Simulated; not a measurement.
**AlGaN2: a tetragonal deformation path**

This session takes AlGaN2 and sets out to look for other minima along a tetragonal path.

Method: DFT PBE, scalar-relativistic, plane waves, PAW.

**1. Starting point**

Symmetry: P-4m2, No. 115, tetragonal system. Conventional cell: a = 3.141 Å, b = 3.141 Å, c = 4.424 Å, α = 90.00°, β = 90.00°, γ = 90.00°. Around Al (site symmetry -4m2) lie 4 N at 1.89 Å. Ga (site symmetry -4m2) is surrounded by 4 N at 1.95 Å. N (site symmetry 2mm) has 2 Al at 1.89 Å and 2 Ga at 1.95 Å as nearest neighbours.

Structure file:

```
CELL_PARAMETERS angstrom
3.14088 0.00000 0.00000
0.00000 3.14088 0.00000
0.00000 0.00000 4.42384
ATOMIC_POSITIONS crystal
Al 0.50000 0.50000 0.50000
Ga 0.00000 0.00000 0.00000
N 0.50000 0.00000 0.73826
N 0.00000 0.50000 0.26174
```

It goes back to an entry of the Materials Project, which need not be the stable form.

No relaxation comes first: the listed cell is the starting point.

**2. The scan: a tetragonal deformation path**

At fixed volume and fractional coordinates, lengths along (0.000, 0.000, 1.000) are scaled against those across it; ρ is that ratio over its starting value.

**3. At ρ = 0.850**

input.yaml reads:

```yaml
crystal:
  lattice:
    - [3.3157208543, 0.0, 0.0]
    - [0.0, 3.3157208543, 0.0]
    - [0.0, 0.0, 3.9695854895]
  atoms:
    - { symbol: Al, position: [0.5, 0.5, 0.5] }
    - { symbol: Ga, position: [0.0, 0.0, 0.0] }
    - { symbol: "N", position: [0.5, 0.0, 0.73826481] }
    - { symbol: "N", position: [0.0, 0.5, 0.26173519] }
basis:
  ecutwfc: 420
kpoints:
  mp_grid: { grid: [8, 8, 6] }
hamiltonian:
  xc: pbe
scf:
  occupations: { method: gaussian, width: 0.05 }
output:
  forces: true
  stress: true
  eigenvalues: true
```

The run is started by

```bash
> dft run input.yaml --threads 1 --pin off --max-ram 1228MiB --backend cpu --events-out ev --progress --plain --runs-dir out
```

The log of the run (excerpt; [...] marks lines left out):

```text
Warning: RAYON_NUM_THREADS=1 ignored (pool sized by the plan → 1); use --threads N
[...]
Pseudopotentials: kind: paw
Pseudopotential: Al, paw, valence charge 3, recommended cutoff 420 eV (normal), Al.paw
Pseudopotential: Ga, paw, valence charge 13, recommended cutoff 420 eV (normal), Ga.paw
Pseudopotential: N, paw, valence charge 5, recommended cutoff 420 eV (normal), N.paw
Functional definition: PBE
[...]
Crystal: 4 atoms, lattice volume = 43.642 Å³
Basis set: ecut = 420 eV, 861 PW (Γ), exchange–correlation on 48×48×54 points (8 copies of the dense FFT grid, shifted against one another)
Bands: 17, of which v1, the nominal top of the filled ones, is band 13 counted from 1 (12 counted from 0)
Symmetry: 8 space group operations
Space group: P-4m2 (ITA 115), of the structure as read, at distance tolerance 3.5e-5 Å
k-points: 60 of 384 (time reversal used)
[...]
SCF iter   1: F=—  HF=-5091.866267 eV  |F-HF|=—  |Δ(HF+E_count)|=         —  Δρ=1.17e-3  dr2=3.78e-4  ethr=1.77e-3  ⟨swp⟩=5.3  Hψ=5013  notcnv=0
[...]
SCF iter   6: F=-5091.866815 eV  HF=-5091.866815 eV  |F-HF|=1.71e-9  |Δ(HF+E_count)|=   1.82e-8  Δρ=2.78e-6  dr2=1.39e-9  ethr=1.26e-10  ⟨swp⟩=2.2  Hψ=3626  notcnv=0
[...]
SCF converged after 6 iterations
Free energy (F): -5091.866815 eV
[...]
E sigma→0 (E₀):  -5091.866815 eV
Fermi energy:    9.906436 eV
[...]
--- Forces (eV/Å), atoms counted from 1 ---
  atom   1  Al    -0.00000000     0.00000000     0.00000000
  atom   2  Ga    -0.00000000     0.00000000     0.00000000
  atom   3  N      0.00000000    -0.00000000    -0.27236582
  atom   4  N      0.00000000     0.00000000     0.27236582
[...]
--- Stress (GPa, compression-positive) ---
       -1.773661       0.000000       0.000000
        0.000000      -1.773661       0.000000
        0.000000       0.000000      11.715491
  P = ⅓ Tr σ = 2.7227 GPa (27.227 kbar)
--- Band table (eV; the first three rows and the last of 60) ---
  k-point 0: bands = ["-7.0283", "-5.5985", "-4.6396", "-4.6396", "-4.5979", "-4.4060", "-2.7694", "4.0994", "5.3627", "5.3627", "8.3044", "8.3044", "8.6036", "11.2093", "11.7420", "14.3013", "19.8053"]
[...]
```

Run time: 2.1 s. Hardware: 1 thread of an x86-64 CPU, shared host; peak memory 0.4 GiB.

**4. Point ρ = 1.200**

Edit input.yaml of step 3 so:

```diff
@@ -2,5 +2,5 @@
   lattice:
-    - [3.3157208543, 0.0, 0.0]
-    - [0.0, 3.3157208543, 0.0]
-    - [0.0, 0.0, 3.9695854895]
+    - [2.9556784651, 0.0, 0.0]
+    - [0.0, 2.9556784651, 0.0]
+    - [0.0, 0.0, 4.995589065]
   atoms:
```

The run is started by

```bash
> dft run input.yaml --threads 1 --pin off --max-ram 1228MiB --backend cpu --events-out ev --progress --plain --runs-dir out
```

The log of the run (excerpt; [...] marks lines left out):

```text
[...]
SCF converged after 6 iterations
Free energy (F): -5091.576049 eV
[...]
E sigma→0 (E₀):  -5091.576049 eV
Fermi energy:    9.969401 eV
[...]
--- Forces (eV/Å), atoms counted from 1 ---
  atom   1  Al    -0.00000000     0.00000000     0.00000000
  atom   2  Ga    -0.00000000     0.00000000     0.00000000
  atom   3  N      0.00000000     0.00000000     0.24999932
  atom   4  N      0.00000000     0.00000000    -0.24999932
[...]
--- Stress (GPa, compression-positive) ---
       15.191944       0.000000      -0.000000
        0.000000      15.191944       0.000000
       -0.000000       0.000000     -20.499004
  P = ⅓ Tr σ = 3.2950 GPa (32.950 kbar)
--- Band table (eV; the first three rows and the last of 60) ---
  k-point 0: bands = ["-7.0072", "-5.7400", "-4.6481", "-4.6481", "-4.6402", "-4.5499", "-3.9072", "1.6824", "7.1931", "7.1931", "7.5726", "8.8383", "8.8383", "11.0677", "12.9143", "17.9253", "19.2497"]
[...]
```

Wall time 2.1 s (1 thread of an x86-64 CPU, shared host); peak memory 0.4 GiB.

**5. ρ = 0.920**

Edit input.yaml of step 4 so:

```diff
@@ -2,5 +2,5 @@
   lattice:
-    - [2.9556784651, 0.0, 0.0]
-    - [0.0, 2.9556784651, 0.0]
-    - [0.0, 0.0, 4.995589065]
+    - [3.2293986565, 0.0, 0.0]
+    - [0.0, 3.2293986565, 0.0]
+    - [0.0, 0.0, 4.1846367088]
   atoms:
```

The run is started by

```bash
> dft run input.yaml --threads 1 --pin off --max-ram 1228MiB --backend cpu --events-out ev --progress --plain --runs-dir out
```

The log of the run (excerpt; [...] marks lines left out):

```text
[...]
SCF converged after 6 iterations
Free energy (F): -5092.025205 eV
[...]
E sigma→0 (E₀):  -5092.025205 eV
Fermi energy:    9.819359 eV
[...]
--- Forces (eV/Å), atoms counted from 1 ---
  atom   1  Al    -0.00000000     0.00000000     0.00000000
  atom   2  Ga    -0.00000000     0.00000000     0.00000000
  atom   3  N      0.00000000     0.00000000    -0.14672570
  atom   4  N      0.00000000     0.00000000     0.14672570
[...]
--- Stress (GPa, compression-positive) ---
        1.623873       0.000000      -0.000000
        0.000000       1.623873       0.000000
       -0.000000       0.000000       9.908036
  P = ⅓ Tr σ = 4.3853 GPa (43.853 kbar)
--- Band table (eV; the first three rows and the last of 60) ---
  k-point 0: bands = ["-7.0646", "-5.6353", "-4.6203", "-4.6203", "-4.5721", "-4.3978", "-3.0197", "3.4937", "5.6939", "5.6939", "8.3351", "8.3351", "8.3999", "11.2388", "11.8018", "15.1597", "19.7627"]
[...]
```

It took 2.7 s on 1 thread of an x86-64 CPU, shared host; peak memory 0.4 GiB.

**6. At ρ = 1.100**

Edit input.yaml of step 5 so:

```diff
@@ -2,5 +2,5 @@
   lattice:
-    - [3.2293986565, 0.0, 0.0]
-    - [0.0, 3.2293986565, 0.0]
-    - [0.0, 0.0, 4.1846367088]
+    - [3.0426596441, 0.0, 0.0]
+    - [0.0, 3.0426596441, 0.0]
+    - [0.0, 0.0, 4.714051604]
   atoms:
```

The run is started by

```bash
> dft run input.yaml --threads 1 --pin off --max-ram 1228MiB --backend cpu --events-out ev --progress --plain --runs-dir out
```

The log of the run (excerpt; [...] marks lines left out):

```text
[...]
SCF converged after 6 iterations
Free energy (F): -5091.970020 eV
[...]
E sigma→0 (E₀):  -5091.970020 eV
Fermi energy:    9.902102 eV
[...]
--- Forces (eV/Å), atoms counted from 1 ---
  atom   1  Al    -0.00000000     0.00000000     0.00000000
  atom   2  Ga    -0.00000000     0.00000000     0.00000000
  atom   3  N      0.00000000     0.00000000     0.15635738
  atom   4  N      0.00000000     0.00000000    -0.15635738
[...]
--- Stress (GPa, compression-positive) ---
        9.680934       0.000000      -0.000000
        0.000000       9.680934       0.000000
       -0.000000       0.000000      -5.589305
  P = ⅓ Tr σ = 4.5909 GPa (45.909 kbar)
--- Band table (eV; the first three rows and the last of 60) ---
  k-point 0: bands = ["-7.0603", "-5.7056", "-4.6066", "-4.6066", "-4.5736", "-4.4544", "-3.6153", "2.2430", "6.6297", "6.6297", "7.8921", "8.5882", "8.5882", "11.2153", "12.4163", "17.0766", "19.6915"]
[...]
```

It took 2.1 s on 1 thread of an x86-64 CPU, shared host; peak memory 0.41 GiB.

**7. Point ρ = 0.960**

Edit input.yaml of step 6 so:

```diff
@@ -2,5 +2,5 @@
   lattice:
-    - [3.0426596441, 0.0, 0.0]
-    - [0.0, 3.0426596441, 0.0]
-    - [0.0, 0.0, 4.714051604]
+    - [3.1839081089, 0.0, 0.0]
+    - [0.0, 3.1839081089, 0.0]
+    - [0.0, 0.0, 4.3050681515]
   atoms:
```

The run is started by

```bash
> dft run input.yaml --threads 1 --pin off --max-ram 1228MiB --backend cpu --events-out ev --progress --plain --runs-dir out
```

The log of the run (excerpt; [...] marks lines left out):

```text
Warning: RAYON_NUM_THREADS=1 ignored (pool sized by the plan → 1); use --threads N
[...]
Pseudopotentials: kind: paw
Pseudopotential: Al, paw, valence charge 3, recommended cutoff 420 eV (normal), Al.paw
Pseudopotential: Ga, paw, valence charge 13, recommended cutoff 420 eV (normal), Ga.paw
Pseudopotential: N, paw, valence charge 5, recommended cutoff 420 eV (normal), N.paw
Functional definition: PBE
[...]
Crystal: 4 atoms, lattice volume = 43.642 Å³
Basis set: ecut = 420 eV, 855 PW (Γ), exchange–correlation on 48×48×60 points (8 copies of the dense FFT grid, shifted against one another)
Bands: 17, of which v1, the nominal top of the filled ones, is band 13 counted from 1 (12 counted from 0)
Symmetry: 8 space group operations
Space group: P-4m2 (ITA 115), of the structure as read, at distance tolerance 3.5e-5 Å
k-points: 60 of 384 (time reversal used)
[...]
SCF iter   6: F=-5092.075275 eV  HF=-5092.075275 eV  |F-HF|=3.60e-9  |Δ(HF+E_count)|=   1.02e-7  Δρ=3.09e-6  dr2=1.46e-9  ethr=1.35e-10  ⟨swp⟩=1.9  Hψ=3299  notcnv=0
[...]
SCF converged after 6 iterations
Free energy (F): -5092.075275 eV
[...]
E sigma→0 (E₀):  -5092.075275 eV
Fermi energy:    9.808552 eV
[...]
--- Forces (eV/Å), atoms counted from 1 ---
  atom   1  Al    -0.00000000     0.00000000     0.00000000
  atom   2  Ga    -0.00000000     0.00000000     0.00000000
  atom   3  N      0.00000000    -0.00000000    -0.07170527
  atom   4  N      0.00000000     0.00000000     0.07170527
[...]
--- Stress (GPa, compression-positive) ---
        3.367064       0.000000       0.000000
        0.000000       3.367064       0.000000
        0.000000       0.000000       7.880560
  P = ⅓ Tr σ = 4.8716 GPa (48.716 kbar)
--- Band table (eV; the first three rows and the last of 60) ---
  k-point 0: bands = ["-7.0751", "-5.6533", "-4.6109", "-4.6109", "-4.5624", "-4.3994", "-3.1596", "3.1820", "5.8918", "5.8918", "8.2896", "8.3686", "8.3686", "11.2479", "11.8923", "15.6202", "19.7375"]
[...]
```

Run time: 2.3 s. Hardware: 1 thread of an x86-64 CPU, shared host; peak memory 0.4 GiB.

**8. ρ = 1.050**

Edit input.yaml of step 7 so:

```diff
@@ -2,5 +2,5 @@
   lattice:
-    - [3.1839081089, 0.0, 0.0]
-    - [0.0, 3.1839081089, 0.0]
-    - [0.0, 0.0, 4.3050681515]
+    - [3.0902088813, 0.0, 0.0]
+    - [0.0, 3.0902088813, 0.0]
+    - [0.0, 0.0, 4.5700968976]
   atoms:
```

The run is started by

```bash
> dft run input.yaml --threads 1 --pin off --max-ram 1228MiB --backend cpu --events-out ev --progress --plain --runs-dir out
```

The log of the run (excerpt; [...] marks lines left out):

```text
Warning: RAYON_NUM_THREADS=1 ignored (pool sized by the plan → 1); use --threads N
[...]
Pseudopotentials: kind: paw
Pseudopotential: Al, paw, valence charge 3, recommended cutoff 420 eV (normal), Al.paw
Pseudopotential: Ga, paw, valence charge 13, recommended cutoff 420 eV (normal), Ga.paw
Pseudopotential: N, paw, valence charge 5, recommended cutoff 420 eV (normal), N.paw
Functional definition: PBE
[...]
Crystal: 4 atoms, lattice volume = 43.642 Å³
Basis set: ecut = 420 eV, 855 PW (Γ), exchange–correlation on 48×48×64 points (8 copies of the dense FFT grid, shifted against one another)
Bands: 17, of which v1, the nominal top of the filled ones, is band 13 counted from 1 (12 counted from 0)
Symmetry: 8 space group operations
Space group: P-4m2 (ITA 115), of the structure as read, at distance tolerance 3.5e-5 Å
k-points: 60 of 384 (time reversal used)
[...]
SCF iter   6: F=-5092.062800 eV  HF=-5092.062800 eV  |F-HF|=3.06e-9  |Δ(HF+E_count)|=   1.14e-7  Δρ=3.04e-6  dr2=1.42e-9  ethr=1.68e-10  ⟨swp⟩=1.9  Hψ=3210  notcnv=0
[...]
SCF converged after 6 iterations
Free energy (F): -5092.062800 eV
[...]
E sigma→0 (E₀):  -5092.062800 eV
Fermi energy:    9.867568 eV
[...]
--- Forces (eV/Å), atoms counted from 1 ---
  atom   1  Al    -0.00000000     0.00000000     0.00000000
  atom   2  Ga    -0.00000000     0.00000000     0.00000000
  atom   3  N      0.00000000     0.00000000     0.08491456
  atom   4  N      0.00000000     0.00000000    -0.08491456
[...]
--- Stress (GPa, compression-positive) ---
        7.293632       0.000000      -0.000000
        0.000000       7.293632       0.000000
       -0.000000       0.000000       0.327291
  P = ⅓ Tr σ = 4.9715 GPa (49.715 kbar)
--- Band table (eV; the first three rows and the last of 60) ---
  k-point 0: bands = ["-7.0741", "-5.6883", "-4.6013", "-4.6013", "-4.5600", "-4.4249", "-3.4590", "2.5547", "6.3587", "6.3587", "8.0396", "8.4916", "8.4916", "11.2429", "12.1998", "16.5841", "19.6800"]
[...]
```

It took 2 s on 1 thread of an x86-64 CPU, shared host; peak memory 0.38 GiB.

**9. ρ = 0.800**

Edit input.yaml of step 8 so:

```diff
@@ -2,5 +2,5 @@
   lattice:
-    - [3.0902088813, 0.0, 0.0]
-    - [0.0, 3.0902088813, 0.0]
-    - [0.0, 0.0, 4.5700968976]
+    - [3.3834072354, 0.0, 0.0]
+    - [0.0, 3.3834072354, 0.0]
+    - [0.0, 0.0, 3.8123479684]
   atoms:
```

The run is started by

```bash
> dft run input.yaml --threads 1 --pin off --max-ram 1228MiB --backend cpu --events-out ev --progress --plain --runs-dir out
```

The log of the run (excerpt; [...] marks lines left out):

```text
Warning: RAYON_NUM_THREADS=1 ignored (pool sized by the plan → 1); use --threads N
[...]
Pseudopotentials: kind: paw
Pseudopotential: Al, paw, valence charge 3, recommended cutoff 420 eV (normal), Al.paw
Pseudopotential: Ga, paw, valence charge 13, recommended cutoff 420 eV (normal), Ga.paw
Pseudopotential: N, paw, valence charge 5, recommended cutoff 420 eV (normal), N.paw
Functional definition: PBE
[...]
Crystal: 4 atoms, lattice volume = 43.642 Å³
Basis set: ecut = 420 eV, 821 PW (Γ), exchange–correlation on 48×48×54 points (8 copies of the dense FFT grid, shifted against one another)
Bands: 17, of which v1, the nominal top of the filled ones, is band 13 counted from 1 (12 counted from 0)
Symmetry: 8 space group operations
Space group: P-4m2 (ITA 115), of the structure as read, at distance tolerance 3.5e-5 Å
k-points: 60 of 384 (time reversal used)
[...]
SCF iter   6: F=-5091.699822 eV  HF=-5091.699822 eV  |F-HF|=2.22e-9  |Δ(HF+E_count)|=   3.07e-9  Δρ=2.27e-6  dr2=1.51e-9  ethr=8.43e-11  ⟨swp⟩=2.3  Hψ=3615  notcnv=0
[...]
SCF converged after 6 iterations
Free energy (F): -5091.699822 eV
[...]
E sigma→0 (E₀):  -5091.699822 eV
Fermi energy:    9.970834 eV
[...]
--- Forces (eV/Å), atoms counted from 1 ---
  atom   1  Al    -0.00000000     0.00000000     0.00000000
  atom   2  Ga    -0.00000000     0.00000000     0.00000000
  atom   3  N      0.00000000     0.00000000    -0.34807120
  atom   4  N      0.00000000     0.00000000     0.34807120
[...]
--- Stress (GPa, compression-positive) ---
       -4.789229       0.000000      -0.000000
        0.000000      -4.789229       0.000000
       -0.000000       0.000000      12.030594
  P = ⅓ Tr σ = 0.8174 GPa (8.174 kbar)
--- Band table (eV; the first three rows and the last of 60) ---
  k-point 0: bands = ["-6.9864", "-5.5671", "-4.6536", "-4.6536", "-4.6222", "-4.4189", "-2.5927", "4.5899", "5.1386", "5.1386", "8.3026", "8.3026", "8.7715", "11.1701", "11.8055", "13.6446", "19.9150"]
[...]
```

Wall time 2.1 s (1 thread of an x86-64 CPU, shared host); peak memory 0.37 GiB.

**10. ρ = 1.300**

Edit input.yaml of step 9 so:

```diff
@@ -2,5 +2,5 @@
   lattice:
-    - [3.3834072354, 0.0, 0.0]
-    - [0.0, 3.3834072354, 0.0]
-    - [0.0, 0.0, 3.8123479684]
+    - [2.8778610319, 0.0, 0.0]
+    - [0.0, 2.8778610319, 0.0]
+    - [0.0, 0.0, 5.2694033572]
   atoms:
```

The run is started by

```bash
> dft run input.yaml --threads 1 --pin off --max-ram 1228MiB --backend cpu --events-out ev --progress --plain --runs-dir out
```

The log of the run (excerpt; [...] marks lines left out):

```text
[...]
SCF converged after 6 iterations
Free energy (F): -5090.885910 eV
[...]
E sigma→0 (E₀):  -5090.885910 eV
Fermi energy:    10.001567 eV
[...]
--- Forces (eV/Å), atoms counted from 1 ---
  atom   1  Al    -0.00000000     0.00000000     0.00000000
  atom   2  Ga    -0.00000000     0.00000000     0.00000000
  atom   3  N      0.00000000     0.00000000     0.26887525
  atom   4  N      0.00000000     0.00000000    -0.26887525
[...]
--- Stress (GPa, compression-positive) ---
       21.877506       0.000000      -0.000000
        0.000000      21.877506       0.000000
       -0.000000       0.000000     -38.241118
  P = ⅓ Tr σ = 1.8380 GPa (18.380 kbar)
--- Band table (eV; the first three rows and the last of 60) ---
  k-point 0: bands = ["-6.9265", "-5.7811", "-4.7614", "-4.7344", "-4.7344", "-4.6916", "-4.1716", "1.1881", "7.2218", "7.7785", "7.7785", "9.1536", "9.1536", "10.7428", "13.4657", "18.0213", "19.1246"]
[...]
```

It took 2 s on 1 thread of an x86-64 CPU, shared host; peak memory 0.4 GiB.

**11. The scan collected**

All points in order; energies are free energies above the reference cell:

```
    ρ  ΔE (meV/atom)  pressure (GPa)  gap on the mesh (eV)  space group
0.800           98.2             0.8                  2.40        P-4m2
0.850           56.4             2.7                  2.61        P-4m2
0.920           16.8             4.4                  2.84        P-4m2
0.960            4.3             4.9                  2.88        P-4m2
1.000            0.0             5.1                  2.84        P-4m2
1.050            7.4             5.0                  2.75        P-4m2
1.100           30.6             4.6                  2.63        P-4m2
1.200          129.1             3.3                  2.20        P-4m2
1.300          301.6             1.8                  1.48        P-4m2
```

**12. Summary of results**

| quantity | value |
| --- | --- |
| highest point | 301.6 meV/atom at ρ = 1.300 |

What this shows: No sampled point lies below the undisturbed cell. No further minimum shows among the sampled points. The gap on the mesh stays between 1.48 and 2.88 eV.
